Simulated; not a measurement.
IrOs: moving Ir off its site

IrOs, P-6m2, a = 2.744 Å, c = 4.361 Å (as given, not relaxed at this level: -6.7 GPa). The structure is a Materials Project entry; whether it is the stable form wasn't checked. The program: PBEsol, PAW, 420 eV, Γ-centred 21×21×12 mesh on 2 atoms, Gaussian smearing 0.15 eV; no spin polarisation.

```
Os Ir
1.0
     2.74362    0.00000    0.00000
    -1.37181    2.37605    0.00000
     0.00000    0.00000    4.36088
Os Ir
1 1
Direct
  0.33333 0.66667 0.00000
  0.66667 0.33333 0.50000
```

Atom 2 (Ir) moves by x along the unit vector (0.707, -0.707, 0.000), with its periodic images; all else is held. y is the free energy of the cell over the start, F the force along the path summed over the moved atoms.

```tsv
x (Å)	y (meV)	F (eV/Å)
-0.500	?	?
-0.250	213.5	1.64
0.000	0.0	0.00
0.125	59.9	-0.97
0.375	533.2	-2.67
0.500	888.3	-2.85
```

Fit y = c2 x² + c3 x³ + c4 x⁴ to the energies of the other rows, give the force constant, and predict energy and force of the missing row.

Least squares on the rows shown. y = 3874.7 x² + 1013.0 x³ − 3310.1 x⁴. The force constant is 2 c2 = 7.75 eV/Å², for the cell as given, at -6.7 GPa (for all images moving together, not for a lone atom). The force −dy/dx at the missing row is 1.46 eV/Å (computed 2.94). At x = -0.500 the fit asked for gives 635.2 meV. The run gave 804.1 meV, so the fit is 168.9 meV too low, 19 % of the span of the series, against an rms of 0.9 meV on the fitted rows. The row lies outside the fitted range. With a term in x⁵ added, a fit to the same known rows (none to spare) predicts 822.3 meV, so most of the miss is curvature that the known rows already hold.

Spin–orbit coupling is left out, which can shift energies with elements as heavy as these.

Run times: 6 of the runs behind this (PBEsol single point; inputs of 2 atoms) needed 7 to 32 s of wall time each (median 24 s), on one thread (processor not recorded). The program was a development build.
